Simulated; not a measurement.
The following input was run with an electronic-structure code.

```yaml
crystal:
  lattice:
    - [2.46601, 0.0, 0.0]
    - [0.0, 2.46601, 0.0]
    - [0.0, 0.0, 7.063459]
  atoms:
    - { symbol: Fe, position: [0.0, 0.0, 0.0], spin: 2.82 }
    - { symbol: Co, position: [0.5, 0.5, 0.745404], spin: 1.86 }
    - { symbol: Co, position: [0.0, 0.0, 0.5], spin: 1.92 }
    - { symbol: Co, position: [0.5, 0.5, 0.254596], spin: 1.86 }
basis:
  ecutwfc: 420
kpoints:
  mp_grid: { grid: [16, 16, 6] }
hamiltonian:
  xc: pbe
scf:
  occupations: { method: gaussian, width: 0.1 }
output:
  forces: true
  stress: true
  eigenvalues: true
  populations: true
magnetization:
  spin_polarized: true
```

Run as
```bash
dft run input.yaml --threads 1 --pin off --max-ram 2560MiB --backend cpu --events-out ev --progress --plain --runs-dir out
```

The calculation used DFT PBE, scalar-relativistic, plane waves, PAW.

From the run's log, abridged:

```
Pseudopotentials: kind: paw
Pseudopotential: Fe, paw, valence charge 16, recommended cutoff 420 eV (normal)
Pseudopotential: Co, paw, valence charge 17, recommended cutoff 420 eV (normal)
Functional definition: PBE
Crystal: 4 atoms, lattice volume = 42.954 Å³
Basis set: ecut = 420 eV, 807 PW (Γ), exchange–correlation on 36×36×96 points (8 copies of the dense FFT grid, shifted against one another)
Bands: 46, of which v1, the nominal top of the filled ones, is band 34 counted from 1 (33 counted from 0)
Symmetry: 16 space group operations
Space group: P4/mmm (ITA 123), of the structure as read, at distance tolerance 3.5e-5 Å
Magnetic group: BNS 123.339 (UNI 999), of the structure as read, at distance tolerance 3.5e-5 Å
k-points: 180 of 1536
Initial density: superposition of atomic densities (chi_scale 0.1, normalization cell)
Starting moments: Σ|m| = 8.46 μB on 4 of 4 sites
Initial wavefunctions: pseudopotential atomic-orbital guess
Functional: x = pbe(κ = 0.804, μ = 0.21951497), c = pbe(β = 0.06672455)
SCF iter   1: F=—  HF=-19857.823647 eV  |F-HF|=—  |Δ(HF+E_count)|=         —  Δρ=8.49e-2 (↑6.97e-2 ↓8.49e-2) dr2=5.18e0  dr2_m=4.06e-1  M=7.264 μB ∫|m|=7.466 μB  β_m=0.30  ethr=3.10e-3  ⟨swp⟩=5.6  Hψ=53442  notcnv=0  defer=312
Mixer restart at iter 1: flushing history
spin=Collinear: Kerker preconditioning applied to the charge; magnetization (m = ρ↑ − ρ↓) channel mixes plain (no charge-response kernel on spin).
SCF iter   2: F=—  HF=-19856.157082 eV  |F-HF|=—  |Δ(HF+E_count)|=    1.67e0  Δρ=3.74e-2 (↑1.65e-2 ↓3.74e-2) dr2=3.98e-1  dr2_m=2.12e-1  M=7.547 μB ∫|m|=7.823 μB  β_m=0.35  ethr=3.10e-3  ⟨swp⟩=2.2  Hψ=27231  notcnv=0  defer=1637
SCF iter   3: F=—  HF=-19857.277412 eV  |F-HF|=—  |Δ(HF+E_count)|=    1.12e0  Δρ=1.83e-2 (↑1.83e-2 ↓1.33e-2) dr2=3.78e-2  dr2_m=7.42e-2  M=7.499 μB ∫|m|=7.855 μB  β_m=0.56  ethr=5.94e-4  ⟨swp⟩=2.0  Hψ=19795  notcnv=0  defer=1640
SCF iter   4: F=—  HF=-19858.471089 eV  |F-HF|=—  |Δ(HF+E_count)|=    1.19e0  Δρ=1.64e-2 (↑1.64e-2 ↓1.09e-2) dr2=1.41e-1  dr2_m=1.73e-2  M=7.387 μB ∫|m|=7.833 μB  β_m=0.78  ethr=5.64e-5  ⟨swp⟩=2.0  Hψ=31702  notcnv=0  defer=1638
SCF iter   5: F=—  HF=-19858.804504 eV  |F-HF|=—  |Δ(HF+E_count)|=   3.33e-1  Δρ=1.30e-2 (↑1.30e-2 ↓3.48e-3) dr2=6.92e-2  dr2_m=1.11e-2  M=7.351 μB ∫|m|=7.848 μB  β_m=0.63  ethr=5.64e-5  ⟨swp⟩=2.0  Hψ=32143  notcnv=0  defer=1635
SCF iter   6: F=—  HF=-19858.813432 eV  |F-HF|=—  |Δ(HF+E_count)|=   8.93e-3  Δρ=3.73e-3 (↑3.73e-3 ↓1.58e-3) dr2=7.62e-3  dr2_m=1.45e-3  M=7.311 μB ∫|m|=7.816 μB  β_m=0.82  ethr=5.64e-5  ⟨swp⟩=2.0  Hψ=28717  notcnv=0  defer=1647
SCF iter   7: F=—  HF=-19858.816623 eV  |F-HF|=—  |Δ(HF+E_count)|=   3.19e-3  Δρ=1.31e-3 (↑8.27e-4 ↓1.31e-3) dr2=1.51e-3  dr2_m=1.44e-4  M=7.309 μB ∫|m|=7.824 μB  β_m=0.89  ethr=1.14e-5  ⟨swp⟩=2.1  Hψ=23168  notcnv=0  defer=1648
SCF iter   8: F=—  HF=-19858.816794 eV  |F-HF|=—  |Δ(HF+E_count)|=   1.70e-4  Δρ=5.02e-4 (↑3.65e-4 ↓5.02e-4) dr2=3.66e-4  dr2_m=1.03e-5  M=7.305 μB ∫|m|=7.823 μB  β_m=0.94  ethr=2.25e-6  ⟨swp⟩=2.2  Hψ=21196  notcnv=0  defer=1648
SCF iter   9: F=—  HF=-19858.816792 eV  |F-HF|=—  |Δ(HF+E_count)|=   1.60e-6  Δρ=8.17e-4 (↑4.89e-4 ↓8.17e-4) dr2=4.74e-4  dr2_m=1.39e-5  M=7.302 μB ∫|m|=7.821 μB  β_m=0.68  ethr=5.47e-7  ⟨swp⟩=2.0  Hψ=26853  notcnv=0  defer=1648
SCF iter  10: F=—  HF=-19858.816739 eV  |F-HF|=—  |Δ(HF+E_count)|=   5.32e-5  Δρ=1.68e-4 (↑1.68e-4 ↓1.41e-4) dr2=1.99e-5  dr2_m=1.34e-6  M=7.302 μB ∫|m|=7.821 μB  β_m=0.84  ethr=5.47e-7  ⟨swp⟩=2.0  Hψ=21941  notcnv=0  defer=1648
SCF iter  11: F=—  HF=-19858.816747 eV  |F-HF|=—  |Δ(HF+E_count)|=   7.85e-6  Δρ=9.38e-5 (↑9.38e-5 ↓8.77e-5) dr2=8.72e-6  dr2_m=4.54e-7  M=7.303 μB ∫|m|=7.822 μB  β_m=0.77  ethr=2.97e-8  ⟨swp⟩=2.0  Hψ=27626  notcnv=0  defer=1648
SCF iter  12: F=—  HF=-19858.816746 eV  |F-HF|=—  |Δ(HF+E_count)|=   1.00e-6  Δρ=3.40e-5 (↑1.21e-5 ↓3.40e-5) dr2=7.01e-7  dr2_m=6.49e-8  M=7.303 μB ∫|m|=7.821 μB  β_m=0.89  ethr=1.30e-8  ⟨swp⟩=2.0  Hψ=21754  notcnv=0  defer=1648
SCF iter  13: F=—  HF=-19858.816746 eV  |F-HF|=—  |Δ(HF+E_count)|=   5.79e-8  Δρ=1.69e-5 (↑1.38e-5 ↓1.69e-5) dr2=2.86e-7  dr2_m=6.35e-9  M=7.303 μB ∫|m|=7.821 μB  β_m=0.76  ethr=1.05e-9  ⟨swp⟩=2.1  Hψ=21856  notcnv=0  defer=1648
SCF iter  14: F=—  HF=-19858.816746 eV  |F-HF|=—  |Δ(HF+E_count)|=   5.65e-8  Δρ=1.01e-5 (↑2.44e-6 ↓1.01e-5) dr2=3.77e-8  dr2_m=7.27e-9  M=7.303 μB ∫|m|=7.822 μB  β_m=0.88  ethr=4.27e-10  ⟨swp⟩=2.0  Hψ=21835  notcnv=0  defer=1648
SCF iter  15: F=-19858.816746 eV  HF=-19858.816746 eV  |F-HF|=4.85e-8  |Δ(HF+E_count)|=   8.28e-9  Δρ=8.14e-6 (↑3.10e-6 ↓8.14e-6) dr2=5.16e-8  dr2_m=3.84e-9  M=7.303 μB ∫|m|=7.822 μB  ethr=5.63e-11  ⟨swp⟩=6.8  Hψ=65184  notcnv=0
SCF 1 converged in 15 iterations: F = -19858.816746 eV  dr2 = 5.16e-8
SCF converged after 15 iterations
Magnetization: 7.3027 μB (37.1513 up, 29.8487 down)
Absolute magnetization: 7.8232 μB (∫|ρ↑−ρ↓|, with the PAW one-centre terms)
Spin contamination: 0.1133 ħ² per cell (⟨S²⟩ above its minimum at these occupations)
Per-site moments (μB) at R_I (Å): [(2.44516317, 1.01722912), (1.67076837, 1.01422015), (1.73850096, 1.01422015), (1.67076837, 1.01422015)]
Free energy (F): -19858.816746 eV
Harris-Foulkes:  -19858.816746 eV  (|F-HF|=4.85e-8)
Internal energy: -19858.796121 eV  (E = F + TS)
E sigma→0 (E₀):  -19858.806433 eV
Entropy (-TS):   -0.020625 eV (-5.156 meV/atom)
Fermi energy:    19.237655 eV
--- Per-component energies (eV) ---
  E_band       = -911.003857
  E_kinetic    = 1714.301414
  E_local      = -10487.196555  (includes V_loc(G=0)·N_el)
  E_nonlocal   = 1581.415543
  E_hartree    = 4407.485824
  E_xc         = -596.013678
  E_vxc        = -768.874873  (∫ρ·V_xc dr)
  E_paw        = -5912.486262  (= ΣΔE_a)
  E_vpaw       = -1765.615144  (= ΣTr[D̂ρ^β])
  E_aug_tail   = 0.001148  (compensation charges beyond the density's cutoff)
  E_ewald      = -10566.303556
  E_smearing   = -0.020625  (= −TS)
--- Forces (eV/Å), atoms counted from 1 ---
  atom   1  Fe     0.00000000     0.00000000     0.00000000
  atom   2  Co     0.00000000     0.00000000    -0.15327024
  atom   3  Co     0.00000000     0.00000000     0.00000000
  atom   4  Co     0.00000000     0.00000000     0.15327024
--- Stress (GPa, compression-positive) ---
        7.912695       0.000000       0.000000
        0.000000       7.912695       0.000000
        0.000000       0.000000       7.607858
  P = ⅓ Tr σ = 7.8111 GPa (78.111 kbar)
--- Band table (eV; the first three rows and the last of 360) ---
  k-point 0 ↑: bands = ["-76.9741", "-76.8150", "-76.8097", "-68.9983", "-40.3088", "-40.1272", "-40.1272", "-40.0496", "-39.9943", "-39.9870", "-39.9870", "-39.9713", "-39.9713", "-35.0836", "-34.8724", "-34.8724", "10.0971", "12.9011", "12.9254", "13.8164", "14.5236", "15.4805", "15.4995", "16.5406", "16.5882", "16.5882", "16.9666", "16.9768", "17.5761", "17.5761", "17.6229", "17.6422", "17.6422", "17.6477", "18.0437", "18.1561", "18.5700", "18.9491", "18.9491", "21.5577", "28.8488", "34.3334", "34.3334", "38.7392", "38.7682", "38.7682"]
  k-point 1 ↑: bands = ["-76.9741", "-76.8151", "-76.8096", "-68.9983", "-40.3087", "-40.1272", "-40.1272", "-40.0500", "-39.9940", "-39.9871", "-39.9871", "-39.9712", "-39.9712", "-35.0836", "-34.8724", "-34.8724", "10.1884", "12.2035", "13.4935", "13.8370", "14.5526", "15.2392", "15.7493", "16.5030", "16.6153", "16.6153", "16.9955", "17.2233", "17.3324", "17.3324", "17.5876", "17.6559", "17.9089", "17.9089", "17.9957", "18.2048", "18.5611", "18.8966", "18.8966", "21.1079", "29.4316", "34.4778", "34.4778", "36.8515", "37.5981", "37.5981"]
  k-point 2 ↑: bands = ["-76.9741", "-76.8151", "-76.8096", "-68.9983", "-40.3086", "-40.1272", "-40.1272", "-40.0508", "-39.9933", "-39.9873", "-39.9873", "-39.9711", "-39.9711", "-35.0836", "-34.8724", "-34.8724", "10.4566", "11.5151", "13.7993", "13.8952", "14.6341", "15.0185", "15.9973", "16.3940", "16.6908", "16.6908", "17.1034", "17.1034", "17.1425", "17.4833", "17.6751", "17.8820", "17.9316", "18.2039", "18.2039", "18.2707", "18.5400", "18.7504", "18.7504", "20.0758", "30.8686", "34.7786", "34.8990", "34.8990", "36.5135", "36.5135"]
  k-point 179 ↓: bands = ["-74.8031", "-74.7274", "-74.7274", "-66.0598", "-38.2741", "-38.2741", "-38.1555", "-38.1555", "-38.1279", "-38.1008", "-38.1008", "-38.0345", "-38.0338", "-32.3562", "-32.3562", "-32.1631", "15.4055", "15.4815", "15.6337", "15.8846", "16.0306", "16.0306", "16.3502", "16.3502", "18.8366", "18.8366", "19.0733", "19.0733", "20.0708", "20.0834", "20.2658", "20.6301", "20.6831", "20.6835", "21.0056", "21.8191", "24.4583", "24.4583", "24.5653", "24.5653", "30.0457", "30.0922", "30.4531", "30.6228", "31.7055", "31.7055"]
--- Löwdin populations: 4 sites ---
  site symbol q [e]    m [muB]
     0     Fe     15.7948     2.5015
     1     Co     16.7695     1.6621
     2     Co     16.7733     1.7234
     3     Co     16.7695     1.6621
  spilling = 0.013325 (of n_electrons = 67.000000)
```

The calculation finished and met its thresholds.

Time: 58 s on 1 thread of AMD EPYC 7R43 64-Core Processor (Zen 3), with other jobs on the host, peak memory 0.87 GiB.

Only parallel moments were tried here.